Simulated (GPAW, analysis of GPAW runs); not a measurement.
**Hyperfine coupling of the neutral SiVN centre in diamond (RPBE) (GPAW)**

Aim: the hyperfine coupling of the neutral SiVN centre in diamond, to be set beside the measurement. Set-up: RPBE, plane waves 500 eV, 64-site cell, RPBE lattice, k: the zone centre alone then 2x2x2 shifted. The model is a cell of 64 host atoms with 1 site emptied, Si put on another atom's site and N put on another atom's site. The isotropic coupling follows from the spin density at the nucleus, the nuclear g-factor and the total spin.

**The experiment.** Isotropic 14N coupling, printed as -3.586 MHz: -3.556 MHz, by X-band EPR (“Doubly-charged silicon vacancy center, photochromism, and Si-N complexes in co-doped diamond”, 2020, arxiv:2002.01712). The runs below try to reproduce this.

Main program and level: GPAW 26.7.0; GPAW plane-wave PAW DFT, RPBE; relaxation of all atoms of a defect supercell.

### 1. Starting point

The cell holds 63 atoms: 61 C, 1 N and 1 Si. Its edges and angles: a = 7.177 Å, b = 7.177 Å, c = 7.177 Å, α = 90.0°, β = 90.0°, γ = 90.0°. It derives from C (space group Fd-3m). Nearest the centre at fractional (0.218, 0.218, 0.343): Si7 at 0.97 Å, N4 at 0.99 Å, C10 at 1.92 Å, C9 at 1.96 Å, C6 at 2.01 Å, C5 at 2.06 Å, C1 at 2.30 Å, C41 at 2.33 Å.

The host's primitive cell comes from a first run (GPAW plane-wave PAW DFT, RPBE; relaxation of cell and atoms of a defect-free cell): vectors of 2.538, 2.538 and 2.538 Å. That is 5.78 Å³ an atom, 1.9 % over the diffraction cell's volume. The supercell is built on it.

### 2. Relaxation, charge 0

Every later number rests on the structure around the defect, so the atoms are relaxed at the host's lattice first.

The input, run.py:

```python
import numpy as np
from ase.io import read, write
from ase.parallel import parprint, world
from gpaw import GPAW, PW
from ase.optimize import BFGS

atoms = read('POSCAR')
magmoms = np.zeros(len(atoms))
magmoms[[3, 6, 9, 8]] = 1 / 4
atoms.set_initial_magnetic_moments(magmoms)
calc = GPAW(mode=PW(500),
            xc='RPBE',
            kpts={'size': (1, 1, 1), 'gamma': True},
            occupations={'name': 'fermi-dirac', 'width': 0.01, 'fixmagmom': True},
            nbands=135,
            convergence={'density': 1e-05, 'forces': 0.001},
            maxiter=150,
            symmetry='off',
            txt='gpaw.txt')
atoms.calc = calc
opt = BFGS(atoms, trajectory='relax.traj', logfile='-')
done = opt.run(fmax=0.02, steps=80)
parprint('Converged:', done)
energy = atoms.get_potential_energy()
forces = atoms.get_forces()
parprint(f'Energy: {energy:.6f} eV, largest force {np.linalg.norm(forces, axis=1).max():.4f} eV/A')
calc.write('gs.gpw')
write('final.xyz', atoms)
parprint('Moments:', atoms.get_magnetic_moments().round(3))
for s in range(calc.get_number_of_spins()):
    parprint('Levels (eV), spin', s, calc.get_eigenvalues(kpt=0, spin=s)[-16:].round(3))
```

The input, POSCAR:

```
C  N  C  Si C 
 1.0000000000000000
     7.1774074939205956    0.0000000000000027   -0.0000000000000000
     0.0000000000000000    7.1774074939205921   -0.0000000000000000
    -0.0000000000000009   -0.0000000000000036    7.1774074939205956
 C   N   C   Si  C  
   3   1   2   1  56
Direct
  0.0025457227311780 -0.0005550412903629  0.2532683021558927
 -0.0001270488781106  0.2472895693862580  0.0031793086165599
  0.2459760565304530  0.0000829515887338  0.0011276434969549
  0.1257086697159450  0.1208833778915370  0.3748523889971401
  0.1249528482210316  0.3789855632482493  0.1237415719012797
  0.3728220883504269  0.1252817002579594  0.1285563921113403
  0.3127845868210425  0.3109892749773360  0.3166103957184605
 -0.0039866349176963  0.0007174569241285  0.7510308146806488
  0.0000407791769499  0.2529261442218282  0.5029843911306426
  0.2524408110939550  0.0030962035706720  0.4986120015240518
  0.2500688952265870  0.2475591188416005  0.7466076649121233
  0.1260973644470561  0.1233471346081778  0.8786789137276301
  0.1251491223771122  0.3765422755236308  0.6288819746938903
  0.3728060958169470  0.1231376568239896  0.6219686567489898
  0.3762619890813116  0.3787024888832924  0.8764729352914756
  0.0014639858216152  0.5017341022072891  0.2535100153395330
  0.0023440082660865  0.7532933516475193  0.0010630300168640
  0.2470937184206303  0.5029997921756961 -0.0001592277863324
  0.2462218839312454  0.7498512650057382  0.2517816559973705
  0.1236323503774298  0.6274925899981376  0.3719361610893828
  0.1234516400910361  0.8755398426187893  0.1211552983240263
  0.3782140708746913  0.6234221365401120  0.1228434577475728
  0.3780112144231356  0.8740102872612776  0.3777246348822592
 -0.0031614392860157  0.5023465197306216  0.7514034690463477
 -0.0038183251821021  0.7516827483220758  0.4997564177025530
  0.2486959902354239  0.5038360505494727  0.4989729399255708
  0.2494040838612952  0.7524212441104503  0.7466454446589194
  0.1211911711665337  0.6266234515634944  0.8755725444764193
  0.1229197670797748  0.8755077129325382  0.6214103707666828
  0.3723224042761736  0.6265040592608336  0.6221647105499063
  0.3767369789269644  0.8776796816416108  0.8776968109334058
  0.4995930533117021  0.0040591676673532  0.2490899842187607
  0.4968141028175246  0.2475860939943555  0.0012221703334567
  0.7475027225826771  0.0007480197175688  0.0032672082381117
  0.7538688352336059  0.2484401900942182  0.2497360224441206
  0.6211964749581517  0.1235010967682547  0.3741299046737068
  0.6258375580542809  0.3772079310952633  0.1215512152938767
  0.8728371466640783  0.1253494986608233  0.1214404360374831
  0.8740993199698397  0.3759664803478431  0.3710344898688852
  0.4988892547932660 -0.0038463583866811  0.7487990181687911
  0.5021694917507020  0.2531853161618351  0.4983820871441597
  0.7497609012844350  0.0024642356711184  0.4966323666159301
  0.7486943708838675  0.2460347359756336  0.7497936064925041
  0.6228904701460716  0.1213980190900777  0.8747850655360804
  0.6272720685487595  0.3715248361393054  0.6254811650813623
  0.8716217513814003  0.1225400514915996  0.6249183353786257
  0.8737874499870958  0.3784060655316634  0.8729026161070315
  0.4969839316811428  0.4973223264198030  0.2510972600838012
  0.4986038088293869  0.7521487530294030 -0.0033021344985246
  0.7480279897641916  0.5009392663910341  0.0035636401280661
  0.7506992894880580  0.7523022018314928  0.2465821877636633
  0.6210095117781194  0.6250796594599739  0.3762410630223574
  0.6224440542827677  0.8781562941055804  0.1259876882364155
  0.8790893037223634  0.6257586950197052  0.1245846016351811
  0.8787565771763660  0.8736007121826762  0.3761835119117161
  0.4977248930038693  0.5026588867611395  0.7477142199729145
  0.5039106014345547  0.7489264090383451  0.4989874901294497
  0.7509751847981464  0.4986191103241921  0.5038226606100040
  0.7514238009262884  0.7467058579907111  0.7521428948226148
  0.6239481199832141  0.6284138255609286  0.8771702355475572
  0.6223191871223835  0.8733727133587040  0.6222367120894907
  0.8717476133680606  0.6229735938969231  0.6233307968762541
  0.8756864928646722  0.8766875434902244  0.8712381515526697
```

On the command line:

```sh
$ OMP_NUM_THREADS=1 mpirun -n 4 gpaw python run.py > stdout
```

The program printed:

```text
__  _  _
 | _ |_)|_||  |
 |__||  | ||/\| - 26.7.0

Input parameters:
  mode=PW(ecut=500.0),
  convergence={'density': 1e-05, 'forces': 0.001},
  kpts=MonkhorstPack(size=(1, 1, 1), gamma=True),
  maxiter=150,
  nbands=135,
  occupations=Occupations(name='fermi-dirac', width=0.01, fixmagmom=True),
  symmetry=Symmetry(point_group=False, time_reversal=False),
  xc=XC(name='RPBE')

Diagonalizing LCAO Hamiltonian
Converting LCAO to pw mode

                 C        C
            C  C     C C
         C   C C  C   C C
          C     C C  C   C
       C  CCC    C CC     C
            C C C   C CC
        C     C  C    CCC
         CNC CSi  C C
          C     C  C C   C
       C   C C  C   C C
        C     C  C     C
           C        C

Atoms  # Å, Bohr magnetons
|    | symbol |         x |         y |         z |    initial magnetic moments |
|----|--------|-----------|-----------|-----------|-----------------------------|
|  0 |      C |  0.018272 | -0.003984 |  1.817810 | ( 0.0000,  0.0000,  0.0000) |
|  1 |      C | -0.000912 |  1.774898 |  0.022819 | ( 0.0000,  0.0000,  0.0000) |
|  2 |      C |  1.765470 |  0.000595 |  0.008094 | ( 0.0000,  0.0000,  0.0000) |
|  3 |      N |  0.902262 |  0.867629 |  2.690468 | ( 0.0000,  0.0000,  0.2500) |
|  4 |      C |  0.896838 |  2.720134 |  0.888144 | ( 0.0000,  0.0000,  0.0000) |
|  5 |      C |  2.675896 |  0.899198 |  0.922702 | ( 0.0000,  0.0000,  0.0000) |
|  6 |     Si |  2.244982 |  2.232097 |  2.272442 | ( 0.0000,  0.0000,  0.2500) |
|  7 |      C | -0.028614 |  0.005149 |  5.390454 | ( 0.0000,  0.0000,  0.0000) |
|  8 |      C |  0.000293 |  1.815354 |  3.610124 | ( 0.0000,  0.0000,  0.2500) |
|  9 |      C |  1.811871 |  0.022223 |  3.578742 | ( 0.0000,  0.0000,  0.2500) |
| 10 |      C |  1.794846 |  1.776833 |  5.358707 | ( 0.0000,  0.0000,  0.0000) |
| 11 |      C |  0.905052 |  0.885313 |  6.306637 | ( 0.0000,  0.0000,  0.0000) |
| 12 |      C |  0.898246 |  2.702597 |  4.513742 | ( 0.0000,  0.0000,  0.0000) |
| 13 |      C |  2.675781 |  0.883809 |  4.464122 | ( 0.0000,  0.0000,  0.0000) |
| 14 |      C |  2.700586 |  2.718102 |  6.290803 | ( 0.0000,  0.0000,  0.0000) |
| 15 |      C |  0.010508 |  3.601150 |  1.819545 | ( 0.0000,  0.0000,  0.0000) |
| 16 |      C |  0.016824 |  5.406693 |  0.007630 | ( 0.0000,  0.0000,  0.0000) |
| 17 |      C |  1.773492 |  3.610234 | -0.001143 | ( 0.0000,  0.0000,  0.0000) |
[...]
Unit cell  # Å
| periodic |         x |         y |         z |  lengths |    angles |
|----------|-----------|-----------|-----------|----------|-----------|
|      yes |  7.177407 |  0.000000 | -0.000000 | 7.177407 | 90.000000 |
|      yes |  0.000000 |  7.177407 | -0.000000 | 7.177407 | 90.000000 |
|      yes | -0.000000 | -0.000000 |  7.177407 | 7.177407 | 90.000000 |

Number of symmetries: 1
Symmetry operations  # r_c * U_cc + t_c -> r_c
|   | kind |            matrix            |
|---|------|------------------------------|
| 0 |  E   |  1, 0, 0,  0, 1, 0,  0, 0, 1 |

BZ-sampling:
  Number of BZ points: 1
  Number of IBZ points: 1

  Monkhorst-Pack size: [1, 1, 1]
  Monkhorst-Pack shift: [0, 0, 0]

K-points  # in reciprocal-cell coordinates
|   |                                coordinates |     weight |
|---|--------------------------------------------|------------|
| 0 | (  0.00000000,   0.00000000,   0.00000000) | 1.00000000 |

Plane wave coefficients: 4718
Cutoff: 500.0 eV

Spin-components: 2 (collinear spins)
Bands:           135
Projectors:      315
Spin-degeneracy: 1
Datatype:        float64

Density:
  Valence electrons: 253.0
  Components: 2
  Grid points: [40 40 40]
  Charge: 0.0  # |e|

Potential:
  Grid points: [40 40 40]

species:
  C:
    name:    Carbon
    Z:       6.0
    valence: 4
    core:    2
    charge:  0.0  # [|e|]
    compensation charges:
      type: gauss
      rc: 0.20  # [Å]
      lmax: 2
    cutoffs:
      filter: 1.14  # [Å]
      core: 1.14  # [Å]
    projectors
    | kind |    occ | energy [eV] | rcut [Å] |
    |------|--------|-------------|----------|
    |   2s |  2.000 |     -13.815 |    0.635 |
    |   2p |  2.000 |      -5.254 |    0.635 |
    |    s |        |      13.396 |    0.635 |
    |    p |        |      21.957 |    0.635 |
    |    d |        |       0.000 |    0.635 |

    Using partial waves for C as LCAO basis

  N:
    name:    Nitrogen
    Z:       7.0
    valence: 5
    core:    2
    charge:  0.0  # [|e|]
    compensation charges:
      type: gauss
      rc: 0.18  # [Å]
      lmax: 2
    cutoffs:
      filter: 1.11  # [Å]
      core: 0.96  # [Å]
    projectors
    | kind |    occ | energy [eV] | rcut [Å] |
    |------|--------|-------------|----------|
    |   2s |  2.000 |     -18.658 |    0.603 |
    |   2p |  3.000 |      -7.050 |    0.529 |
    |    s |        |       8.553 |    0.603 |
    |    p |        |      20.161 |    0.529 |
    |    d |        |       0.000 |    0.577 |

    Using partial waves for N as LCAO basis

  Si:
    name:    Silicon
    Z:       14.0
    valence: 4
    core:    10
    charge:  0.0  # [|e|]
    compensation charges:
      type: gauss
      rc: 0.33  # [Å]
      lmax: 2
    cutoffs:
      filter: 1.86  # [Å]
      core: 2.06  # [Å]
    projectors
    | kind |    occ | energy [eV] | rcut [Å] |
    |------|--------|-------------|----------|
    |   3s |  2.000 |     -10.793 |    1.058 |
    |   3p |  2.000 |      -4.075 |    1.058 |
    |    s |        |      16.418 |    1.058 |
    |    p |        |      23.136 |    1.058 |
    |    d |        |       0.000 |    1.058 |

    Using partial waves for Si as LCAO basis

Reference energy: -72163.802133  # eV

eigensolver:
  PPCG
  Converge bands: occupied
  niter=2

density mixing:
  MSR1-Mixer
  Pratt-step length: 0.05
  Maximum mixing coefficient: 0.75
  Old densities: 10
  SVD Regularization: 0.005
  Good broyden scale: 1.0
  Trust region scale: 1.0
  Backstep threshold: 4.0
  History deletion threshold: 6.0
  Fourier metric: weight=20.0, sigma=0.015

occupation numbers:
  Fixed magnetic moment: 1.000
  Fermi-Dirac:
    width: 0.0100  # eV

poisson solver:
  ecut: 4000.0  # eV

xc functional:
  name: RPBE with 2 nearest neighbor stencil

Initialization done in: 14.724 s

convergence criteria:
- Maximum integral of absolute [dens]ity change: 1e-05 electrons / valence electron
- Maximum change in the atomic [forces] across last 2 cycles: 0.001 eV/Ang OR
Maximum error relative to the maximum force is below inf
- Maximum [total energy] change in last 3 cyles: 0.0005 eV / valence electron
[...]
|  6 |     Si |  2.310934 |  2.317217 |  2.236272 | ( 0.0000,  0.0000,  0.0203) |
[...]
Unit cell  # Å
| periodic |         x |         y |         z |  lengths |    angles |
|----------|-----------|-----------|-----------|----------|-----------|
|      yes |  7.177407 |  0.000000 | -0.000000 | 7.177407 | 90.000000 |
|      yes |  0.000000 |  7.177407 | -0.000000 | 7.177407 | 90.000000 |
|      yes | -0.000000 | -0.000000 |  7.177407 | 7.177407 | 90.000000 |

Initialization done in: 1.785 s

convergence criteria:
- Maximum integral of absolute [dens]ity change: 1e-05 electrons / valence electron
- Maximum change in the atomic [forces] across last 2 cycles: 0.001 eV/Ang OR
Maximum error relative to the maximum force is below inf
- Maximum [total energy] change in last 3 cyles: 0.0005 eV / valence electron
- Maximum integral of absolute [eigenst]ate change: 4e-08 eV^2 / valence electron
maximum number of iterations: 150

SCF iterations
|iter     | |      energy | eigst |  dens |force |  magmom |
|---------|-|-------------|-------|-------|------|---------|
|iter:   1| | -527.217953c| -4.74 |       |      |  +0.9999|
|iter:   2| | -527.217853c| -6.42 | -3.49 |      |  +0.9999|
|iter:   3| | -527.217625c| -5.41 | -3.55 |      |  +0.9999|
|iter:   4| | -527.217612c| -6.61 | -3.93 |      |  +0.9999|
|iter:   5| | -527.217609c| -7.30 | -4.22 |      |  +1.0000|
|iter:   6| | -527.217609c| -7.62c| -4.60 |      |  +1.0000|
|iter:   7| | -527.217609c| -8.11c| -5.01c|-1.45 |  +1.0000|
|iter:   8| | -527.217609c| -8.70c| -5.52c|-3.57c|  +1.0000|

Converged in 8 steps
SCF loop duration: 18.819 s (2.352 s/step)
Energy contributions relative to reference atoms: (reference = -72163.802133)

Energy contributions:
  Kinetic:         498.928058
  Coulomb:        -462.671162
  Zero:              0.615436
  External:          0.000000
  Xc:             -564.089941
  Entropy:          -0.000000
  Spinorbit:         0.000000
  ----------------------------
  Free energy:    -527.217609
  Extrapolated:   -527.217609

dipole moment: (54.744230, -0.318405, -0.190010)  # |e|*Ang

Total magnetic moment: (0.000000, 0.000000, 1.000000)

Local magnetic moments
|        x |        y |        z |
|----------|----------|----------|
[...]
Fermi levels: 14.123, 12.862
Eigenvalues  # (at kpt = [0.000, 0.000, 0.000])
| band index |      eig [eV] | occ [0-1] |      eig [eV] | occ [0-1] |
|------------|---------------|-----------|---------------|-----------|
[...]
|        ... |               |           |               |           |
[...]
Gap: 2.632 eV
Transition (v -> c):
  (s=1, k=0, n=126, [0.00, 0.00, 0.00]) -> (s=0, k=0, n=127, [0.00, 0.00, 0.00])
No difference between direct/indirect transitions

Forces  # eV/Ang
|        x |        y |        z |
|----------|----------|----------|
[...]
C        C
            C  C     C C
         C   C C  C   C C
          C C   C C  C   C
       C  CC     C C      C
            CCC C   C CC
        C    C C C     CC
         CNC  Si  C C C
          C     C  C C   C
       C   C  C C   C C
        C     C  C     C
            C       C

Atoms  # Å, Bohr magnetons
|    | symbol |         x |         y |         z |    initial magnetic moments |
|----|--------|-----------|-----------|-----------|-----------------------------|
[...]
|  3 |      N |  0.868944 |  0.876088 |  2.801535 | ( 0.0000,  0.0000,  0.0007) |
[...]
|  6 |     Si |  2.310480 |  2.317152 |  2.236135 | ( 0.0000,  0.0000,  0.0204) |
[...]
| 55 |      C |  3.569170 |  3.576224 |  5.358882 | ( 0.0000,  0.0000,  0.0037) |
| 56 |      C |  3.564821 |  5.361667 |  3.573053 | ( 0.0000,  0.0000,  0.0012) |
| 57 |      C |  5.354156 |  3.572537 |  3.572748 | ( 0.0000,  0.0000,  0.0012) |
| 58 |      C |  5.372096 |  5.379260 |  5.378102 | ( 0.0000,  0.0000,  0.0028) |
| 59 |      C |  4.477245 |  4.484284 |  6.255601 | ( 0.0000,  0.0000,  0.0026) |
| 60 |      C |  4.472084 |  6.262033 |  4.478157 | ( 0.0000,  0.0000,  0.0024) |
| 61 |      C |  6.254886 |  4.479460 |  4.477839 | ( 0.0000,  0.0000,  0.0024) |
| 62 |      C |  6.280104 |  6.287207 |  6.284476 | ( 0.0000,  0.0000,  0.0030) |

Unit cell  # Å
| periodic |         x |         y |         z |  lengths |    angles |
|----------|-----------|-----------|-----------|----------|-----------|
|      yes |  7.177407 |  0.000000 | -0.000000 | 7.177407 | 90.000000 |
|      yes |  0.000000 |  7.177407 | -0.000000 | 7.177407 | 90.000000 |
|      yes | -0.000000 | -0.000000 |  7.177407 | 7.177407 | 90.000000 |

Initialization done in: 1.600 s

convergence criteria:
- Maximum integral of absolute [dens]ity change: 1e-05 electrons / valence electron
- Maximum change in the atomic [forces] across last 2 cycles: 0.001 eV/Ang OR
Maximum error relative to the maximum force is below inf
- Maximum [total energy] change in last 3 cyles: 0.0005 eV / valence electron
- Maximum integral of absolute [eigenst]ate change: 4e-08 eV^2 / valence electron
maximum number of iterations: 150

SCF iterations
|iter     | |      energy | eigst |  dens |force |  magmom |
|---------|-|-------------|-------|-------|------|---------|
|iter:   1| | -527.217824c| -5.39 |       |      |  +1.0000|
|iter:   2| | -527.217802c| -7.05 | -3.86 |      |  +1.0000|
|iter:   3| | -527.217755c| -5.91 | -3.92 |      |  +1.0000|
|iter:   4| | -527.217753c| -7.22 | -4.29 |      |  +1.0000|
|iter:   5| | -527.217753c| -7.46c| -4.57 |      |  +1.0000|
|iter:   6| | -527.217753c| -8.07c| -5.02c|-1.76 |  +1.0000|
|iter:   7| | -527.217753c| -8.60c| -5.40c|-3.51c|  +1.0000|

Converged in 7 steps
SCF loop duration: 16.293 s (2.328 s/step)
Energy contributions relative to reference atoms: (reference = -72163.802133)

Energy contributions:
  Kinetic:         498.913289
  Coulomb:        -462.659760
  Zero:              0.615380
  External:          0.000000
  Xc:             -564.086662
  Entropy:          -0.000000
  Spinorbit:         0.000000
  ----------------------------
  Free energy:    -527.217753
  Extrapolated:   -527.217753

dipole moment: (54.772331, -0.302615, -0.152683)  # |e|*Ang

Total magnetic moment: (0.000000, 0.000000, 1.000000)

Local magnetic moments
|        x |        y |        z |
|----------|----------|----------|
[...]
Fermi levels: 14.123, 12.852
Eigenvalues  # (at kpt = [0.000, 0.000, 0.000])
| band index |      eig [eV] | occ [0-1] |      eig [eV] | occ [0-1] |
|------------|---------------|-----------|---------------|-----------|
[...]
|        ... |               |           |               |           |
[...]
|        127 |        15.723 |     0.000 |        15.739 |     0.000 |
|        128 |        16.180 |     0.000 |        16.193 |     0.000 |
|        129 |        16.185 |     0.000 |        16.195 |     0.000 |
|        130 |        16.283 |     0.000 |        16.291 |     0.000 |
|        131 |        16.349 |     0.000 |        16.360 |     0.000 |
|        132 |        16.357 |     0.000 |        16.376 |     0.000 |
|        133 |        16.443 |     0.000 |        16.460 |     0.000 |
|        134 |        16.534 |     0.000 |        16.558 |     0.000 |

Gap: 2.631 eV
Transition (v -> c):
  (s=1, k=0, n=126, [0.00, 0.00, 0.00]) -> (s=0, k=0, n=127, [0.00, 0.00, 0.00])
No difference between direct/indirect transitions

Forces  # eV/Ang
|        x |        y |        z |
|----------|----------|----------|
[...]
| -0.00367 |  0.00075 |  0.00307 |  # C   55
|  0.00411 | -0.00006 | -0.01113 |  # C   56
|  0.00637 | -0.00458 | -0.00239 |  # C   57
| -0.00412 | -0.00394 |  0.00031 |  # C   58
| -0.00197 |  0.00055 |  0.00613 |  # C   59
| -0.00479 |  0.00249 | -0.00643 |  # C   60
| -0.00111 | -0.00408 |  0.00033 |  # C   61
| -0.00081 | -0.00022 | -0.00049 |  # C   62

# Writing to gs.gpw (mode='')
```

It took 4.4 min on 4 MPI ranks of Intel Xeon Platinum 8375C at 2.90GHz (Ice Lake), shared host; peak memory 1.6 GiB; 18 min of CPU time.

(Continued in part 2 of 2.)

[Logs are printed without paths, hosts, clocks, repeated set-up lines and the standing remarks that a program may print on its own settings, such as how far it seeks lower states.]

[Hosts, paths, dates, database ids (printed as entryN), source tags and the programs' standing remarks are cut or masked in the printed files.]

[For some hosts the program warned that the k-mesh of the response run may be too coarse for force constants and the static dielectric constant; such warnings are not shown here.]
